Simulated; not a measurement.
# MnPt (P4/mmm): notebook

One crystal, MnPt, is run at these levels: BLYP+D3(BJ), PBE, PBEsol; tasks: relaxation of cell and atoms, single point.

Program: an electronic-structure code. These are calculated values, not measurements. Logs are shortened: lines on timing, memory, paths and dates and some standing lists are left out, and cuts for length are marked.

### 1 Starting point

Symmetry: P4/mmm, No. 123, tetragonal system. Conventional cell: a = 2.830 Å, b = 2.830 Å, c = 3.660 Å, α = 90.00°, β = 90.00°, γ = 90.00°. Pt (site symmetry 4/mmm) has 8 Mn at 2.71 Å and 4 Pt at 2.83 Å as nearest neighbours. Mn (site symmetry 4/mmm) is surrounded by 8 Pt at 2.71 Å and 4 Mn at 2.83 Å.

### 2 Relaxation of cell and atoms, BLYP+D3(BJ), collinear spin, ferromagnetic start

The input, input.yaml:

```yaml
crystal:
  lattice:
    - [2.83, 0.0, 0.0]
    - [0.0, 2.83, 0.0]
    - [0.0, 0.0, 3.66]
  atoms:
    - { symbol: Pt, position: [0.5, 0.5, 0.5] }
    - { symbol: Mn, position: [0.0, 0.0, 0.0], spin: 4.0 }
kpoints:
  mp_grid: { grid: [9, 9, 7] }
scf:
  occupations: { method: fermi_dirac, width: 0.05 }
hamiltonian:
  xc: blyp
  dispersion: d3bj
  pseudopotentials: { kind: all_electron, lapw: { basis_error: 0.001 } }
magnetization:
  spin_polarized: true
output:
  forces: true
  stress: true
relax:
  f_tol: 0.01
  max_steps: 60
  cell: {}
```

Potentials or basis: all-electron LAPW, scalar-relativistic.

On the command line:

```bash
> dft run input.yaml --threads 2 --pin off --max-ram 6144MiB --backend cpu --events-out ev --progress --plain --runs-dir out
```

The log of the run:

```text
Warning: RAYON_NUM_THREADS=2 ignored (pool sized by the plan → 2); use --threads N
The last accepted step is kept in <dir> (removed where the run ends without a failure and the disk answers)
LAPW: plane waves up to 8.651 Å⁻¹, error target 1.0e-3 eV per atom; small_component_spin mean_spin; Mn in spheres of 1.275 Å, 15 of its electrons in bands, Dirac shells []; Pt in spheres of 1.355 Å, 42 of its electrons in bands, Dirac shells [] (how accurate: hamiltonian.pseudopotentials.lapw.basis_error, Limitations)
Engine: dft, aarch64-unknown-linux-gnu
Pseudopotentials: kind: all_electron
Pseudopotential: Pt, LAPW, valence charge 42, lapw/all_electron/scalar/gaussian/Pt, Koelling and Harmon's equation, gaussian nucleus
Pseudopotential: Mn, LAPW, valence charge 15, lapw/all_electron/scalar/gaussian/Mn, Koelling and Harmon's equation, gaussian nucleus
Functional definition: BLYP
  parameter beta = 0.0042
  parameter a = 0.04918
  parameter b = 0.132
  parameter c = 0.2533
  parameter d = 0.349
  exchange = b88_x(beta = beta)
  correlation = lyp_c(a = a, b = b, c = c, d = d)
Crystal: 2 atoms, lattice volume = 29.313 Å³
Basis set: ecut = 285.16885569712076 eV, 311 PW (Γ), exchange–correlation at level 2
Bands: 37, of which v1, the nominal top of the filled ones, is band 29 counted from 1 (28 counted from 0)
Symmetry: 16 space group operations
Space group: P4/mmm (ITA 123), of the structure as read, at distance tolerance 3.1e-5 Å
Magnetic group: BNS 123.339 (UNI 999), of the structure as read, at distance tolerance 3.1e-5 Å
k-points: 60 of 567
Non-local potential: Pt, projectors of the file, none
Non-local potential: Mn, projectors of the file, none
Initial density: superposition of atomic densities (chi_scale 0.1, normalization cell)
Starting moments: Σ|m| = 4 μB on 1 of 2 sites
Initial wavefunctions: plane waves of lowest kinetic energy (no species holds an atomic orbital)
Functional: x = b88, c = lyp
iter 1 solved again at ethr=3.34e-3 eV; its pass at ethr=1.00e-1 eV (dr2=1.90e0 eV) is discarded
SCF iter   1: F=—  HF=-532522.426717 eV  |F-HF|=—  |Δ(HF+E_count)|=         —  Δρ=3.99e-2 (↑2.04e-2 ↓3.99e-2)  dr2=1.90e0  dr2_m=4.04e-2  M=3.634 μB ∫|m|=3.704 μB  β_m=0.30  ethr=3.34e-3  ⟨swp⟩=2.0  Hψ=28323  notcnv=0
Mixer restart at iter 1: flushing history
preconditioner: auto → Kerker (q_TF=auto, 3.048 Å⁻¹)  [metal: Δε(μ)=0.022 eV  Ē_g=11.018 eV  σ=0.050 eV  W_gap=0.11  n_scr=14 (ndim 8)  ℏωp=28.3 eV  f_vac=0.000  D(μ)=3.08/eV (n_scr^D=36)]
spin=Collinear: Kerker preconditioning applied to the charge; magnetization (m = ρ↑ − ρ↓) channel mixes plain (no charge-response kernel on spin).
iter 2 solved again at ethr=4.94e-5 eV; its pass at ethr=3.34e-3 eV (dr2=2.82e-2 eV) is discarded
SCF iter   2: F=—  HF=-532521.744391 eV  |F-HF|=—  |Δ(HF+E_count)|=   6.82e-1  Δρ=8.09e-3 (↑7.74e-3 ↓8.09e-3)  dr2=2.80e-2  dr2_m=9.41e-3  M=3.956 μB ∫|m|=4.007 μB  β_m=0.28  ethr=4.94e-5  ⟨swp⟩=2.0  Hψ=22240  notcnv=0
SCF iter   3: F=—  HF=-532521.723088 eV  |F-HF|=—  |Δ(HF+E_count)|=         —  Δρ=8.34e-3 (↑3.47e-3 ↓8.34e-3)  dr2=1.83e-2  dr2_m=6.35e-3  M=4.023 μB ∫|m|=4.089 μB  β_m=0.28  ethr=4.92e-5  ⟨swp⟩=2.0  Hψ=13085  notcnv=0
Mixer restart at iter 3: flushing history
the basis was enlarged: its passes take 1.6 MiB over the memory plan, 2 of 2 planned eigensolver slots
SCF iter   4: F=—  HF=-532521.725545 eV  |F-HF|=—  |Δ(HF+E_count)|=   2.46e-3  Δρ=6.58e-3 (↑2.99e-3 ↓6.58e-3)  dr2=1.08e-2  dr2_m=4.16e-3  M=4.035 μB ∫|m|=4.108 μB  β_m=0.62  ethr=3.21e-5  ⟨swp⟩=2.0  Hψ=12615  notcnv=0
SCF iter   5: F=—  HF=-532521.739079 eV  |F-HF|=—  |Δ(HF+E_count)|=         —  Δρ=1.48e-3 (↑9.37e-4 ↓1.48e-3)  dr2=1.39e-3  dr2_m=1.45e-4  M=4.050 μB ∫|m|=4.152 μB  β_m=0.64  ethr=1.90e-5  ⟨swp⟩=2.7  Hψ=13491  notcnv=0
Mixer restart at iter 5: flushing history
SCF iter   6: F=—  HF=-532521.738523 eV  |F-HF|=—  |Δ(HF+E_count)|=   5.56e-4  Δρ=6.52e-4 (↑4.99e-4 ↓6.52e-4)  dr2=3.85e-4  dr2_m=1.08e-5  M=4.058 μB ∫|m|=4.162 μB  β_m=0.63  ethr=2.44e-6  ⟨swp⟩=2.0  Hψ=12571  notcnv=0
SCF iter   7: F=—  HF=-532521.738612 eV  |F-HF|=—  |Δ(HF+E_count)|=   8.90e-5  Δρ=4.50e-4 (↑3.74e-4 ↓4.50e-4)  dr2=1.82e-4  dr2_m=4.32e-6  M=4.057 μB ∫|m|=4.160 μB  β_m=0.67  ethr=6.75e-7  ⟨swp⟩=2.1  Hψ=12582  notcnv=0
SCF iter   8: F=—  HF=-532521.738662 eV  |F-HF|=—  |Δ(HF+E_count)|=   5.02e-5  Δρ=2.74e-4 (↑2.65e-4 ↓2.74e-4)  dr2=1.40e-4  dr2_m=7.70e-7  M=4.059 μB ∫|m|=4.163 μB  β_m=0.57  ethr=3.18e-7  ⟨swp⟩=2.4  Hψ=12627  notcnv=0
[... 28 lines left out ...]
SCF iter   1: F=—  HF=-532521.750009 eV  |F-HF|=—  |Δ(HF+E_count)|=         —  Δρ=4.21e-3 (↑3.99e-3 ↓4.21e-3)  dr2=4.26e-3  dr2_m=4.10e-3  M=4.372 μB ∫|m|=4.435 μB  β_m=0.30  ethr=7.18e-6  ⟨swp⟩=4.1  Hψ=26224  notcnv=0
[... 33 lines left out ...]
Crystal: 2 atoms, lattice volume = 29.525 Å³
Basis set: ecut = 283.8008857545829 eV, 311 PW (Γ), exchange–correlation at level 2
iter 1 solved again at ethr=2.50e-8 eV; its pass at ethr=1.00e-1 eV (dr2=1.43e-5 eV) is discarded
SCF iter   1: F=—  HF=-532521.769560 eV  |F-HF|=—  |Δ(HF+E_count)|=         —  Δρ=1.35e-4 (↑1.07e-4 ↓1.35e-4)  dr2=7.56e-6  dr2_m=3.03e-6  M=4.334 μB ∫|m|=4.398 μB  β_m=0.65  ethr=2.50e-8  ⟨swp⟩=5.0  Hψ=25596  notcnv=0
preconditioner: auto → none  [metal: Δε(μ)=0.011 eV  Ē_g=11.385 eV  σ=0.050 eV  W_gap=0.06  n_scr=2 (ndim 8)  ℏωp=28.2 eV  f_vac=0.000  D(μ)=1.21/eV (n_scr^D=6)]
iter 2 solved again at ethr=3.72e-10 eV; its pass at ethr=1.33e-8 eV (dr2=2.12e-7 eV) is discarded
SCF iter   2: F=—  HF=-532521.769559 eV  |F-HF|=—  |Δ(HF+E_count)|=   7.43e-7  Δρ=4.91e-5 (↑4.56e-5 ↓4.91e-5)  dr2=2.12e-7  dr2_m=5.27e-7  M=4.335 μB ∫|m|=4.399 μB  β_m=0.61  ethr=3.72e-10  ⟨swp⟩=2.0  Hψ=21796  notcnv=0
SCF iter   3: F=—  HF=-532521.769561 eV  |F-HF|=—  |Δ(HF+E_count)|=   2.33e-6  Δρ=1.28e-5 (↑1.11e-5 ↓1.28e-5)  dr2=9.12e-9  dr2_m=3.56e-8  M=4.335 μB ∫|m|=4.399 μB  β_m=0.63  ethr=3.72e-10  ⟨swp⟩=3.0  Hψ=13595  notcnv=0
SCF iter   4: F=—  HF=-532521.769562 eV  |F-HF|=—  |Δ(HF+E_count)|=   2.38e-7  Δρ=3.99e-6 (↑3.13e-6 ↓3.99e-6)  dr2=1.34e-8  dr2_m=4.87e-10  M=4.335 μB ∫|m|=4.399 μB  β_m=0.56  ethr=1.60e-11  ⟨swp⟩=3.0  Hψ=13625  notcnv=0
SCF iter   5: F=—  HF=-532521.769562 eV  |F-HF|=—  |Δ(HF+E_count)|=   7.44e-8  Δρ=2.07e-6 (↑1.61e-6 ↓2.07e-6)  dr2=2.56e-9  dr2_m=2.01e-10  M=4.335 μB ∫|m|=4.399 μB  β_m=0.78  ethr=1.60e-11  ⟨swp⟩=3.0  Hψ=13596  notcnv=0
SCF iter   6: F=-532521.769562 eV  HF=-532521.769562 eV  |F-HF|=5.73e-8  |Δ(HF+E_count)|=   9.66e-8  Δρ=4.35e-6 (↑2.02e-6 ↓4.35e-6)  dr2=2.14e-8  dr2_m=4.18e-10  M=4.335 μB ∫|m|=4.399 μB  ethr=7.47e-12 (applied; sched 4.49e-12)  ⟨swp⟩=3.0  Hψ=13615  notcnv=0
SCF 5 converged in 6 iterations: F = -532521.769562 eV  dr2 = 2.14e-8
relax step   5: F+E_penalty+E_count = -532521.76956183 eV  Δ(F+E_penalty+E_count) = -5.308e-5 eV  max|allowed force component| = 3.192e-30 eV/Å  Δτ_max = 0.0000 Å  P = +0.021 GPa  Ω = 29.525 Å³  (6 SCF iters, accepted)
Basis set: ecut = 283.8008857545829 eV, 313 PW (Γ), exchange–correlation at level 2
iter 1 solved again at ethr=2.14e-11 eV; its pass at ethr=1.00e-1 eV (dr2=1.22e-8 eV) is discarded
SCF iter   1: F=—  HF=-532521.769629 eV  |F-HF|=—  |Δ(HF+E_count)|=         —  Δρ=8.72e-6 (↑8.72e-6 ↓5.49e-6)  dr2=4.35e-9  dr2_m=1.85e-9  M=4.335 μB ∫|m|=4.399 μB  β_m=0.65  ethr=2.14e-11  ⟨swp⟩=6.4  Hψ=38628  notcnv=0  reapply=109
preconditioner: auto → none  [metal: Δε(μ)=0.010 eV  Ē_g=11.384 eV  σ=0.050 eV  W_gap=0.05  n_scr=2 (ndim 8)  ℏωp=28.2 eV  f_vac=0.000  D(μ)=1.21/eV (n_scr^D=6)]
SCF iter   2: F=—  HF=-532521.769630 eV  |F-HF|=—  |Δ(HF+E_count)|=   1.11e-6  Δρ=3.23e-6 (↑3.23e-6 ↓2.05e-6)  dr2=5.71e-10  dr2_m=2.86e-10  M=4.335 μB ∫|m|=4.399 μB  β_m=0.45  ethr=7.72e-12 (applied; sched 7.64e-12)  ⟨swp⟩=3.4  Hψ=13832  notcnv=0
SCF iter   3: F=-532521.769631 eV  HF=-532521.769631 eV  |F-HF|=8.63e-8  |Δ(HF+E_count)|=   7.32e-8  Δρ=2.45e-6 (↑2.45e-6 ↓1.94e-6)  dr2=1.47e-9  dr2_m=1.86e-10  M=4.335 μB ∫|m|=4.399 μB  ethr=7.16e-12 (applied; sched 1.00e-12)  ⟨swp⟩=3.0  Hψ=13060  notcnv=0
SCF 6 converged in 3 iterations: F = -532521.769631 eV  dr2 = 1.47e-9
relax step   6: F+E_penalty+E_count = -532521.76963064 eV  Δ(F+E_penalty+E_count) = -6.881e-5 eV  max|allowed force component| = 3.285e-30 eV/Å  Δτ_max = 0.0000 Å  P = +0.021 GPa  Ω = 29.525 Å³  stress off target by 2.72e-2 GPa  SCF on the basis re-selected at this cell (its energy is not comparable with the rows above)  (3 SCF iters)
basis re-selected at this cell: Δ(F+E_penalty+E_count) = -6.881e-5 eV, ΔP = +0.000 GPa vs the last step (what re-selecting the basis moved, after the strain that the cell walked since its last selection, with what the two solves' SCF thresholds leave and, on support functions, any second-order correction that the steps lacked; it is no measure of the basis error at this ecutwfc). The dense FFT grid was sized anew with the basis: this SCF ran on 18×18×20 points, the steps before it on 16×16×24, so part of this shift can come from that change (see relax.cell in the input reference). This SCF's stress stands 2.72e-2 GPa from its target on what of the cell is left free (relax.cell.stress_tol is 5.00e-2 GPa) and its largest allowed force component is 3.28e-30 eV/Å (relax.f_tol is 1.00e-2 eV/Å): within both
SCF converged after 3 iterations
Magnetization: 4.3350 μB (30.6675 up, 26.3325 down)
Absolute magnetization: 4.3989 μB (∫|ρ↑−ρ↓|)
Spin contamination: 0.0737 ħ² per cell (⟨S²⟩ above its minimum at these occupations)
Per-site moments (μB) at R_I (Å): [(0.4596438559605218, 1.3581754495923108), (3.82051426784024, 1.2785111976609145)]
Free energy (F): -532521.769631 eV
Harris-Foulkes:  -532521.769631 eV  (|F-HF|=8.63e-8)
Internal energy: -532521.760143 eV  (E = F + TS)
E sigma→0 (E₀):  -532521.764887 eV
Entropy (-TS):   -0.009488 eV (-4.744 meV/atom)
Fermi energy:    22.819276 eV
--- Per-component energies (eV) ---
  E_band       = -3680.675749
  E_kinetic    = 600889.568175
  E_xc         = -11154.255854
  E_electrostatic = -1122254.745512  (all electrons and nuclei)
  E_disp       = -2.326952  (pairwise vdW)
  E_smearing   = -0.009488  (= −TS)
  E_closure    = 0.000000  (closes the sum)
  E_atoms      = -532505.562808  (free atoms, spherical and without spin; not in F)
  Σ components = -532521.769631   (vs F -532521.769631, Δ=0.00e0)
  Basis errors (estimates in eV, not in F): energy 2.8e-4 per atom: plane waves 2.3e-4 (1.2e-4 summed), levels above the bands 1.6e-89, relativity 1.4e-7, radial functions 4.5e-5, core shells 2.0e-7; eigenvalues (radial functions only) 2.3e-6; not estimated: angular momenta, meshes, grids; target (lapw.basis_error) 1.0e-3; muffin-tin radii Mn 1.279 Å, Pt 1.358 Å
--- Forces (eV/Å), atoms counted from 1 ---
  atom   1  Pt     0.00000000     0.00000000     0.00000000
  atom   2  Mn    -0.00000000    -0.00000000     0.00000000
  max |Σ_I F_I| component: 2.23e-30 eV/Å
--- Stress (GPa, compression-positive) ---
        0.018181      -0.000000       0.000000
       -0.000000       0.018181      -0.000000
        0.000000      -0.000000       0.027184
  P = ⅓ Tr σ = 0.0212 GPa (0.212 kbar)
--- Relaxed structure (5 steps of the walk, 5 accepted, 1 SCFs on fresh bases) ---
  F+E_penalty+E_count = -532521.76963064 eV   max|allowed force component| = 3.285e-30 eV/Å   (the final SCF, on the basis selected at the relaxed cell)
  cell:  # Å, volume = 29.5248 Å³
    - [2.9297161196577806, -6.849843395004213e-34, 0.0]
    - [-6.849843395004213e-34, 2.9297161196577806, 0.0]
    - [0.0, 0.0, 3.439817445479599]
  atoms:
    - { symbol: Pt, position: [0.5, 0.5, 0.5000000000000001] }
    - { symbol: Mn, position: [-4.767771857412914e-34, 6.845281590654168e-35, 0.0] }
```

It took 2.3 min on 2 threads of Arm Neoverse V1, shared host; peak memory 0.61 GiB.

What came out:

```
Free energy                            : -532521.7696 eV
Relaxed volume                         : 14.76 Å³/atom
Relaxed cell                           : a = 2.930 Å, b = 2.930 Å, c = 3.440 Å, α = 90.00°, β = 90.00°, γ = 90.00°
Space group after relaxing (to 0.05 Å) : P4/mmm (No. 123)
Energy gained by relaxing              : 15.5 meV/atom
Ionic steps                            : 6
Pressure after relaxing                : 0.0 GPa
Net moment                             : 4.34 μB per cell
Absolute moment                        : 4.40 μB per cell
Site moments                           : Pt +0.46; Mn +3.82 μB
```

Step by step:
```csv
step,energy change (eV),largest force (eV/Å),volume (Å³)
1,0.0000,0.0000,29.31
2,-0.0151,0.0000,29.20
3,-0.0262,0.0000,29.89
4,-0.0309,0.0000,29.54
5,-0.0309,0.0000,29.52
6,-0.0310,0.0000,29.52
```

Final structure:
```
Pt Mn
1.0
     2.92972    0.00000    0.00000
     0.00000    2.92972    0.00000
     0.00000    0.00000    3.43982
Pt Mn
1 1
Cartesian
  1.4649 1.4649 1.7199
  0.0000 0.0000 0.0000
```

The run has no spin-orbit coupling, so splittings on Pt are missing. Zero-point motion and thermal expansion aren't in these numbers.

(Continued in part 2 of 2.)
